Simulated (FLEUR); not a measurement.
A run of FLEUR MaX-R8.1 (later development tree) is set up as follows.

inp.xml

```xml
<?xml version="1.0" encoding="UTF-8" standalone="no"?>
<fleurInput fleurInputVersion="0.39">
   <comment>
      TiSi                                                                                                
   </comment>
   <calculationSetup>
      <cutoffs Kmax="4.6" Gmax="14.3" GmaxXC="14.3" numbands="0"/>
      <scfLoop itmax="100" minDistance="0.0002" maxIterBroyd="50" imix="Anderson" alpha="0.05" precondParam="0.0" spinf="2.0" sdNocoIR="T"/>
      <coreElectrons ctail="T" frcor="F" kcrel="0" coretail_lmax="0"/>
      <xcFunctional name="PBEs" relativisticCorrections="F"/>
      <magnetism jspins="1"/>
      <soc l_soc="F" theta="0.0" phi="0.0" spav="F"/>
      <expertModes spex="0" secvar="F"/>
      <geometryOptimization l_f="F" forcealpha="1.0" forcemix="BFGS" epsdisp="0.00001" epsforce="0.00001"/>
      <ldaU l_linMix="F" mixParam="0.05" spinf="1.0"/>
   </calculationSetup>
   <cell>
      <bzIntegration valenceElectrons="24.0" mode="hist" fermiSmearingEnergy="0.00183747">
         <kPointListSelection listName="default-1"/>
         <!-- k-points included here -->
         <xi:include xmlns:xi="http://www.w3.org/2001/XInclude" href="kpts.xml"> </xi:include>
      </bzIntegration>
      <!-- symmetry operations included here -->
      <xi:include xmlns:xi="http://www.w3.org/2001/XInclude" href="sym.xml"> </xi:include>
      <bulkLattice scale="1.0">
         <bravaisMatrix>
            <row-1>    7.1789731713230447     0.0000000000000000     0.0000000000000000</row-1>
            <row-2>    0.0000000000000000     3.4141625201364461     4.0430331387853320</row-2>
            <row-3>    0.0000000000000000    -3.4141625201364461     4.0430331387853320</row-3>
         </bravaisMatrix>
      </bulkLattice>
   </cell>
   <atomSpecies>
      <species name="Titanium (Ti)" element="Ti" atomicNumber="22">
         <mtSphere radius="2.41" gridPoints="807" logIncrement="0.015"/>
         <atomicCutoffs lmax="10" lnonsphr="10"/>
         <electronConfig flipSpins="F">
            <coreConfig>(1s1/2) (2s1/2) (2p1/2) (2p3/2)</coreConfig>
            <valenceConfig>(3s1/2) (3p1/2) (3p3/2) (4s1/2) (3d3/2) (3d5/2)</valenceConfig>
            <stateOccupation state="(3d3/2)" spinUp="0.400000" spinDown="0.400000"/>
            <stateOccupation state="(3d5/2)" spinUp="0.600000" spinDown="0.600000"/>
         </electronConfig>
         <energyParameters s="4" p="4" d="3" f="4"/>
         <ldaU l="2" U="6" J="0.0" l_amf="F"/>
         <lo type="SCLO" l="0" n="3" eDeriv="0"/>
         <lo type="SCLO" l="1" n="3" eDeriv="0"/>
         <lo type="SCLO" l="1" n="3" eDeriv="1"/>
         <lo type="SCLO" l="3" n="4" eDeriv="2"/>
      </species>
      <species name="Silicon (Si)" element="Si" atomicNumber="14">
         <mtSphere radius="2.13" gridPoints="711" logIncrement="0.016"/>
         <atomicCutoffs lmax="9" lnonsphr="9"/>
         <electronConfig flipSpins="F">
            <coreConfig>(1s1/2)</coreConfig>
            <valenceConfig>(2s1/2) (2p1/2) (2p3/2) (3s1/2) (3p1/2) (3p3/2)</valenceConfig>
            <stateOccupation state="(3p1/2)" spinUp="0.333333" spinDown="0.333333"/>
            <stateOccupation state="(3p3/2)" spinUp="0.666667" spinDown="0.666667"/>
         </electronConfig>
         <energyParameters s="3" p="3" d="3" f="4"/>
         <lo type="SCLO" l="0" n="2" eDeriv="0"/>
         <lo type="SCLO" l="1" n="2" eDeriv="0"/>
         <lo type="SCLO" l="2" n="3" eDeriv="2"/>
         <lo type="SCLO" l="3" n="4" eDeriv="2"/>
      </species>
   </atomSpecies>
   <atomGroups>
      <atomGroup species="Titanium (Ti)">
         <relPos label="                   1">.0000000000 .0448360000 .0448360000</relPos>
         <force calculate="T" relaxXYZ="TTT"/>
      </atomGroup>
      <atomGroup species="Silicon (Si)">
         <relPos label="                   2">1.000/2.000 -.4433360000 -.4433360000</relPos>
         <force calculate="T" relaxXYZ="TTT"/>
      </atomGroup>
   </atomGroups>
   <output dos="F" band="F" slice="F">
      <checks vchk="F" cdinf="F"/>
      <bandDOS minEnergy="-.5*Htr" maxEnergy="0.5*Htr" sigma="0.015" storeEVData="T"/>
      <vacuumDOS vacdos="F" integ="F" star="F" nstars="0" locx1="0.0" locy1="0.0" locx2="0.0" locy2="0.0" nstm="0" tworkf="0.0"/>
      <unfoldingBand unfoldBand="F" supercellX="1" supercellY="1" supercellZ="1"/>
      <plotting iplot="0" polar="F">
         <plot TwoD="T" vec1="  1.0  0.0  0.0" vec2="  0.0  1.0  0.0" vec3="  0.0  0.0  1.0" zero="  0.0  0.0  0.0" file="plot"/>
      </plotting>
      <chargeDensitySlicing numkpt="0" minEigenval="0.0" maxEigenval="0.0" nnne="0" pallst="F"/>
      <specialOutput eonly="F"/>
      <moessbauerParams electricFieldGradient="T" isomerShift="T" coreHyperfine="T" valenceHyperfine="T"/>
      <magneticCircularDichroism mcd="F" energyLo="-10.0" energyUp="0.0"/>
   </output>
  <!-- We include the file relax.xml here to enable relaxations (see documentation) -->
  <xi:include xmlns:xi="http://www.w3.org/2001/XInclude" href="relax.xml"> <xi:fallback/> </xi:include>
</fleurInput>
```

File crystal.txt:

```
TiSi
&input cartesian=F /
3.7989490000  0.0000000000  0.0000000000
0.0000000000  1.8066970000  2.1394810000
0.0000000000  -1.8066970000  2.1394810000
1.8897261246
1.0 1.0 1.0

2
22 0.0000000000  0.0448360000  0.0448360000
14 0.5000000000  0.5566640000  0.5566640000

&kpt div1=6 div2=8 div3=8 gamma=T /
```

Potentials or basis: all-electron, FLAPW.

The run is started by

```bash
$ inpgen -f crystal.txt -profile fastHighL
$ # inp.xml edited to the form shown
$ fleur_MPI
```

Task: What does it give for the band gap on the k mesh?

Result: None (metal or under the smearing width).

Eigenvalues of the final occupation matrices:
```tsv
site	spin	trace	eigenvalues
atom type 1	1	1.91	0.18 0.21 0.35 0.38 0.79
```

Caveat: U without spin polarisation on a metal has little footing; the U is typed as a test and isn't derived for this compound.

Time and hardware: the PBEsol+U single point behind this (2 atoms in its input) took 4.4 min of wall time on one thread of Arm Neoverse N1. Command: `inpgen -f crystal.txt -profile fastHighL; fleur_MPI`. The host was shared with other jobs.
